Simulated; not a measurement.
# HfO2 (Fm-3m): further runs, part 2 of 2

The steps go on from the part before.

## Step 5: Electron localisation function, PBE, spin-orbit coupling, no magnetisation (volume scaled by 0.88)

File input.yaml:

```yaml
crystal:
  lattice:
    - [0.0, 2.4508112569, 2.4508112569]
    - [2.4508112569, 0.0, 2.4508112569]
    - [2.4508112569, 2.4508112569, 0.0]
  atoms:
    - { symbol: Hf, position: [0.0, 0.0, 0.0] }
    - { symbol: O, position: [0.75, 0.75, 0.75] }
    - { symbol: O, position: [0.25, 0.25, 0.25] }
hamiltonian:
  xc: pbe
  pseudopotentials: { kind: paw_fr }
magnetization:
  noncollinear: true
  spin_orbit: true
kpoints:
  mp_grid: { grid: [9, 9, 9] }
scf:
  occupations: { method: fixed }
output:
  forces: true
  stress: true
  eigenvalues: true
  write_density: true
  write_potential: true
  elf: true
  volumetric_format: npy
```

Potentials or basis: built-in PAW.

Command:

```console
$ dft run input.yaml --threads 2 --pin off --max-ram 5120MiB --backend cpu --events-out ev --progress --plain --runs-dir out
```

Log:

```text
Warning: RAYON_NUM_THREADS=2 ignored (pool sized by the plan → 2); use --threads N
Engine: dft, aarch64-unknown-linux-gnu
Pseudopotentials: kind: paw_fr
Pseudopotential: Hf, paw_fr, valence charge 26, recommended cutoff 420 eV (normal), Hf.paw#standard-fr
Pseudopotential: O, paw_fr, valence charge 6, recommended cutoff 420 eV (normal), O.paw#standard-fr
Functional definition: PBE
  parameter kappa = 0.804
  parameter beta = 0.06672455060314922
  exchange = pbe_x(kappa = kappa, mu = beta*pi^2/3)
  correlation = pbe_c(beta = beta)
non-collinear run that drives no moment, with spin-orbit: no starting moment large enough to seed its density (crystal.atoms[].spin), no starting occupations that ask for one, no magnetisation constraint and no magnetic field, so the semilocal B_xc is pinned to zero
Crystal: 3 atoms, lattice volume = 29.441 Å³
Basis set: ecut = 420 eV, 561 PW (Γ), exchange–correlation on 48×48×48 points (8 copies of the dense FFT grid, shifted against one another)
Bands: 46, of which v1, the nominal top of the filled ones, is band 38 counted from 1 (37 counted from 0)
Symmetry: 48 space group operations + 48 with time reversal
Magnetic group: BNS 225.117 (UNI 1619), of the structure as read, at distance tolerance 3.1e-5 Å
k-points: 35 of 729
Projection manifold: j_resolved (fully-relativistic pseudo-atomic orbitals)
Non-local potential: Hf, projectors of the file, l = 0: 3, l = 1: 4, l = 2: 4, l = 3: 6
Non-local potential: O, projectors of the file, l = 0: 2, l = 1: 4, l = 2: 2
PAW form: soft (Blöchl's): semilocal exchange-correlation on the pseudo side does not see the compensation charge
PAW one-centre angular grid: Hf, 590 points (default); XC on 64 Gauss nodes
PAW one-centre angular grid: O, 110 points (default); XC on 64 Gauss nodes
Initial density: superposition of atomic densities (chi_scale 0.1, normalization cell, long waves kept (reshape's long-wave potential 0.00 eV rms))
Initial wavefunctions: pseudopotential atomic-orbital guess
[... 12 lines left out ...]
SCF converged after 8 iterations
Magnetization: |M| = 0.0000 μB,  M = (+0.0000, +0.0000, +0.0000) μB
Absolute magnetization: 0.0000 μB (∫|m|)
  site 0: m = (+0.0000, +0.0000, +0.0000) μB, |m| = 0.0000 μB  (R = 0.88 Å)
  site 1: m = (+0.0000, +0.0000, +0.0000) μB, |m| = 0.0000 μB  (R = 0.88 Å)
  site 2: m = (+0.0000, +0.0000, +0.0000) μB, |m| = 0.0000 μB  (R = 0.88 Å)
Free energy (F): -16879.646083 eV
Harris-Foulkes:  -16879.646083 eV  (|F-HF|=2.01e-9)
Internal energy: -16879.646083 eV  (E = F + TS)
E sigma→0 (E₀):  -16879.646083 eV
Fermi energy:    18.174948 eV
--- Per-component energies (eV) ---
  E_band       = 141.249665
  E_kinetic    = 782.919727
  E_local      = -5440.297808  (includes V_loc(G=0)·N_el)
  E_nonlocal   = -1147.142262
  E_hartree    = 2526.571600
  E_xc         = -450.407057
  E_vxc        = -458.763619  (∫ρ·V_xc dr)
  E_paw        = -7263.575810  (= ΣΔE_a)
  E_vpaw       = 1351.384701  (= ΣTr[D̂ρ^β])
  E_aug_tail   = 0.004958  (compensation charges beyond the density's cutoff)
  E_ewald      = -5887.719431
  E_smearing   = -0.000000  (= −TS)
  E_closure    = 0.000000  (closes the sum)
  Σ components = -16879.646083   (vs F -16879.646083, Δ=0.00e0)
--- Forces (eV/Å), atoms counted from 1 ---
  atom   1  Hf    -0.00000000     0.00000000    -0.00000000
  atom   2  O      0.00000000     0.00000000    -0.00000000
  atom   3  O      0.00000000    -0.00000000    -0.00000000
  max |Σ_I F_I| component: 4.63e-18 eV/Å
--- Stress (GPa, compression-positive) ---
       36.696313      -0.000000       0.000000
       -0.000000      36.696313      -0.000000
        0.000000      -0.000000      36.696313
  P = ⅓ Tr σ = 36.6963 GPa (366.963 kbar)
--- Band table (eV; the first three rows and the last of 35) ---
  k-point 0: bands = ["-42.2320", "-42.2320", "-16.5212", "-16.5212", "-8.7665", "-8.7665", "-8.7665", "-8.7665", "-1.2200", "-1.2200", "2.1008", "2.1008", "7.0150", "7.0150", "7.0150", "7.0150", "7.1820", "7.1820", "8.7029", "8.7029", "8.7750", "8.7750", "8.7750", "8.7750", "8.9660", "8.9660", "12.1382", "12.1382", "12.1382", "12.1382", "12.1820", "12.1820", "17.4488", "17.4488", "17.6150", "17.6150", "17.6150", "17.6150", "22.3200", "22.3200", "22.3200", "22.3200", "24.8039", "24.8039", "29.8564", "29.8564"]
  k-point 1: bands = ["-42.2291", "-42.2291", "-16.5381", "-16.5381", "-8.8594", "-8.8594", "-8.7785", "-8.7785", "-0.9964", "-0.9964", "1.9559", "1.9559", "7.0144", "7.0144", "7.0176", "7.0176", "7.1577", "7.1577", "8.7076", "8.7076", "8.7711", "8.7711", "8.7728", "8.7728", "8.9209", "8.9209", "12.2831", "12.2831", "12.3046", "12.3046", "12.5908", "12.5908", "17.1295", "17.1295", "17.2855", "17.2855", "17.3460", "17.3460", "22.5921", "22.5921", "22.6267", "22.6267", "25.2863", "25.2863", "29.1917", "29.1917"]
  k-point 2: bands = ["-42.2216", "-42.2216", "-16.5811", "-16.5811", "-9.0765", "-9.0765", "-8.8088", "-8.8088", "-0.4657", "-0.4657", "1.6606", "1.6606", "7.0133", "7.0133", "7.0255", "7.0255", "7.1104", "7.1104", "8.7209", "8.7209", "8.7643", "8.7643", "8.7676", "8.7676", "8.8494", "8.8494", "12.6431", "12.6431", "12.6627", "12.6627", "13.6027", "13.6027", "16.3529", "16.3529", "16.7133", "16.7133", "16.8416", "16.8416", "23.0425", "23.0425", "23.1663", "23.1663", "25.8960", "25.8960", "28.4916", "28.4916"]
  k-point 34: bands = ["-42.1988", "-42.1988", "-16.7057", "-16.7057", "-9.4317", "-9.4317", "-9.1441", "-9.1441", "0.9672", "0.9672", "1.3252", "1.3252", "7.0193", "7.0193", "7.0342", "7.0342", "7.0454", "7.0454", "8.7286", "8.7286", "8.7569", "8.7569", "8.7665", "8.7665", "8.7868", "8.7868", "12.3414", "12.3414", "12.8363", "12.8363", "15.0929", "15.0929", "15.5823", "15.5823", "16.7112", "16.7112", "17.8335", "17.8335", "23.3117", "23.3117", "23.8378", "23.8378", "26.2296", "26.2296", "26.4358", "26.4358"]
```

rho_z.tsv:

```text
# z_ang	rho[e/angstrom^3]	m_x[e/angstrom^3]	m_y[e/angstrom^3]	m_z[e/angstrom^3]	m_norm[e/angstrom^3]
# format = dft-planar-average/11
# lattice	0.000000000	2.450811257	2.450811257
# lattice	2.450811257	0.000000000	2.450811257
# lattice	2.450811257	2.450811257	0.000000000
# sites	3
# site	72	0.000000000	0.000000000	0.000000000
# site	8	3.676216885	3.676216885	3.676216885
# site	8	1.225405628	1.225405628	1.225405628
0.000000	2.829179e0	0.000000e0	0.000000e0	0.000000e0	0.000000e0
0.144415	2.708001e0	0.000000e0	0.000000e0	0.000000e0	0.000000e0
0.288831	2.392653e0	0.000000e0	0.000000e0	0.000000e0	0.000000e0
0.433246	1.991444e0	0.000000e0	0.000000e0	0.000000e0	0.000000e0
0.577662	1.605570e0	0.000000e0	0.000000e0	0.000000e0	0.000000e0
0.722077	1.289413e0	0.000000e0	0.000000e0	0.000000e0	0.000000e0
[... 16 lines left out ...]
3.177140	2.392653e0	0.000000e0	0.000000e0	0.000000e0	0.000000e0
3.321555	2.708001e0	0.000000e0	0.000000e0	0.000000e0	0.000000e0
```

It took 6.1 s on 2 threads of Arm Neoverse V2, shared host; peak memory 0.47 GiB.

Results:

- Free energy: -16879.6461 eV
- Pressure: 36.7 GPa
- Band gap on the k mesh: 4.15 eV, indirect (least direct gap 4.28 eV)

Caveat: odd divisions of the mesh miss points on the zone boundary, where band edges often lie, so the gap on the mesh can be too wide; the pressure holds a Pulay correction of +1.0 GPa for the finite cutoff. A k mesh can miss the band edges.

## Step 6: Overview

```csv
task,level,potentials or basis,spin,cell,cutoff (eV),smearing,gap on the mesh (eV),pressure (GPa)
electron localisation function,PBE,built-in PAW,"SOC, no magnetisation",volume scaled by 0.88,420,fixed,4.15,36.7
electrostatic potential,PBE,built-in PAW,"collinear, random start",as given,420,fermi-dirac 0.05 eV,3.83,-2.5
atomic charges,BLYP+D3(BJ)-ATM,PseudoDojo standard (PBEsol files),off,volume scaled by 0.96,1143,fermi-dirac 0.15 eV,4.04,2.4
```

Alike in all rows: k mesh 9 × 9 × 9.

Caveats: odd divisions of the mesh miss points on the zone boundary, where band edges often lie, so the gap on the mesh can be too wide; spin-orbit coupling is left out, which moves the levels of the heavy elements (some runs); the starting moments weren't kept (some runs); the potentials were made for another functional, which shifts forces and pressure (some runs).

Total energies depend on the potentials used, so only differences within one code and one set of settings carry meaning.
